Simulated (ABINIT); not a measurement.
**SiTe2: single point with PBEsol**

SiTe2:

```
Te Si
1.0
     3.80047    0.00000    0.00000
    -1.90024    3.29130    0.00000
     0.00000    0.00000    7.07909
Te Si
2 1
Direct
  0.68567 0.34460 0.22954
  0.31737 0.66014 0.77235
  0.00317 0.00467 0.99955
```

The cell comes from a database or a generator and needn't be the stable form of this composition.

The cell isn't the ideal one: atoms moved at random, drawn with an rms of 0.05 Å.

* Program: ABINIT 10.8.3 (patched build)
* Task: single point
* Functional: PBEsol
* Potentials or basis: PseudoDojo NC SR PBEsol v0.4.1 standard
* Cutoff: 1088 eV
* k mesh: 8 × 8 × 4
* Occupations: fermi-dirac, width 0.05 eV
* Spin: no spin polarisation

- Pressure: -1.7 GPa
- Largest force: 0.202 eV/Å
- Band gap on the k mesh: none (metal or under the smearing width)
- Valence electrons inside the program's atomic spheres: Te 11.94, 11.93; Si 1.60

Forces on the atoms (eV/Å):
```
Te  -0.153 -0.077 -0.068
Te   0.165  0.114 -0.020
Si  -0.012 -0.037  0.088
```

Stress tensor (GPa, compression positive):
```
-2.45 -0.39 -0.87
-0.39 -1.99 -0.52
-0.87 -0.52 -0.80
```

Levels at points of the mesh, in eV from the Fermi level:
| k point | band 16 | band 17 | band 18 | band 19 | band 20 | band 21 |
| --- | --- | --- | --- | --- | --- | --- |
| (0.00, 0.00, 0.00) | -0.39 | -0.08 | -0.06 | 0.85 | 2.89 | 3.27 |
| (0.50, 0.00, 0.00) | -2.85 | -1.98 | -0.51 | -0.18 | 2.74 | 4.03 |
| (0.00, 0.50, 0.00) | -2.76 | -1.72 | -0.51 | -0.12 | 2.78 | 3.79 |
| (0.50, 0.50, 0.00) | -2.76 | -1.72 | -0.51 | -0.12 | 2.78 | 3.80 |
| (0.00, 0.00, 0.50) | -0.42 | -0.02 | -0.01 | 1.68 | 2.75 | 3.09 |
| (0.50, 0.00, 0.50) | -2.57 | -1.30 | -0.78 | -0.68 | 2.55 | 3.56 |
| (0.00, 0.50, 0.50) | -2.62 | -1.25 | -0.78 | -0.54 | 2.63 | 3.50 |
| (0.50, 0.50, 0.50) | -2.62 | -1.25 | -0.78 | -0.54 | 2.63 | 3.50 |

Run time: 9.5 min on 1 thread of Intel(R) Xeon(R) 6975P-C (Granite Rapids) (shared host), peak memory 0.41 GiB.

The run has no spin-orbit coupling, so splittings on Te are missing.
